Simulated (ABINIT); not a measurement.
# InRh in ABINIT: convergence with cutoff

Crystal: InRh.

```
CELL_PARAMETERS angstrom
3.19600 0.00000 0.00000
0.00000 3.19600 0.00000
0.00000 0.00000 3.19600
ATOMIC_POSITIONS crystal
In 0.50000 0.50000 0.50000
Rh 0.00000 0.00000 0.00000
```

- Program: ABINIT 10.8.3 (patched build)
- Task: single point
- Functional: BLYP
- Potentials or basis: JTH PAW PBE v2.0 sp
- Cutoff: 245 eV
- k mesh: 8 × 8 × 8
- Occupations: gaussian, width 0.05 eV
- Spin: no spin polarisation

These are the settings of the first run; the series varies cutoff, with any setting tied to it.

Hardware: 1 thread of Arm Neoverse V1, with other jobs on the host.

```
 cutoff  energy less the tightest run, at zero smearing (meV/atom)  SCF cycles  CPU time (s)  peak memory (GiB)
   9 Ha                                                     736.50          14            11               0.11
  11 Ha                                                      80.62          14            12               0.12
  13 Ha                                                      14.46          13            12               0.12
15.5 Ha                                                       8.97          14            17               0.12
18.5 Ha                                                       5.39          12            16               0.12
  22 Ha                                                       4.15          12            20               0.13
25.5 Ha                                                       2.24          13            27               0.14
29.5 Ha                                                       1.55          13            29               0.14
  35 Ha                                                       0.00          12            38               0.15
```

Not settled before the last step: the energy (to 1 meV/atom). The tightest run that finished is the yardstick and may itself not be fully converged.
